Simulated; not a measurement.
**CaZn₂P₂O₈: field gradients at two levels of theory**

Cell: a Materials Project structure (computed, not necessarily an observed phase), atoms as given.

Space group P-1 (No. 2); a = 5.0426, b = 8.5375, c = 9.0880 Å, α = 113.48°, β = 102.21°, γ = 94.10°.

| site | Wyckoff | site symmetry | x | y | z |
| --- | --- | --- | --- | --- | --- |
| Ca | 2i | 1 | 0.7751 | 0.2675 | 0.9475 |
| Zn3 | 2i | 1 | 0.6174 | 0.3899 | 0.5887 |
| Zn5 | 2i | 1 | 0.8425 | 0.0833 | 0.2881 |
| P7 | 2i | 1 | 0.8903 | 0.7192 | 0.3025 |
| P9 | 2i | 1 | 0.3205 | 0.2087 | 0.1824 |
| O11 | 2i | 1 | 0.0398 | 0.4389 | 0.8323 |
| O13 | 2i | 1 | 0.4418 | 0.0522 | 0.1996 |
| O15 | 2i | 1 | 0.0611 | 0.7275 | 0.4744 |
| O17 | 2i | 1 | 0.9963 | 0.1176 | 0.7154 |
| O19 | 2i | 1 | 0.4327 | 0.3672 | 0.3584 |
| O21 | 2i | 1 | 0.6080 | 0.7433 | 0.9502 |
| O23 | 2i | 1 | 0.4210 | 0.2883 | 0.7048 |
| O25 | 2i | 1 | 0.9994 | 0.8294 | 0.8519 |

One atom of each set is listed.

First run. Level of theory: DFT, PBE, plane waves and PAW, scalar-relativistic, 420 eV cutoff, Γ-centred 4×3×3 k-points, Fermi–Dirac smearing 0.02 eV.

```csv
site,V_zz (10²¹ V/m²),η
Ca,-2.10,0.66
Zn3,5.81,0.04
Zn5,2.51,1.00
P7,1.70,0.75
P9,-2.54,0.73
O11,8.27,0.18
O13,9.17,0.73
O15,8.57,0.95
O17,9.63,0.50
O19,8.77,0.99
O21,8.48,0.18
O23,9.53,0.59
O25,8.67,0.75
```

Second run. The same atoms and settings, except that the functional is r2SCAN and the cutoff is 500 eV.

(1) What does the second run give?

## Answers

(1) 

```csv
site,V_zz,η,change of V_zz
Ca,-2.13,0.68,-0.03
Zn3,5.87,0.03,+0.06
Zn5,-2.54,0.99,–
P7,1.80,0.74,+0.10
P9,-2.67,0.73,-0.13
O11,8.45,0.18,+0.18
O13,9.31,0.69,+0.14
O15,8.73,0.88,+0.16
O17,9.71,0.48,+0.08
O19,8.80,0.93,+0.03
O21,8.58,0.16,+0.10
O23,9.59,0.56,+0.06
O25,8.82,0.70,+0.15
```

The largest change of V_zz along a kept axis is on O11, from 8.27 to 8.45. The whole tensor moves most on O25, by 0.34 along its most changed direction. In per cent, |V_zz| changes by +1 on Ca, +1 on Zn, +5 to +6 on P, 0 to +2 on O (all sites that start above 0.5, bar those whose gradient vanishes or changes sign or whose main axis turns by over 40°). On Zn5 the largest principal value lies along another axis in the second run, so the two V_zz can't be compared directly.

For the second run: At this cell the r2SCAN pressure is -5 GPa, so with r2SCAN the cell would shrink if it were relaxed. The entry's cell may itself be off. The largest force is 0.5 eV/Å, so the atoms aren't at the calculated equilibrium and relaxing them would move these values. With these PAW files V_zz is typically within 2 to 3 % of all-electron values, but misses above 10 % occur on Zn.

Run times: of two timed runs behind this (inputs of 26 atoms), the shorter took 2 min of wall time and the longer 3.3 min, on one thread of Arm Neoverse V2. Launch command: `dft run input.yaml --threads 1 --pin off --max-ram 2560MiB --backend cpu --events-out ev --progress --plain --runs-dir out`. The hosts were shared, so the times are rough. The program was a development build.
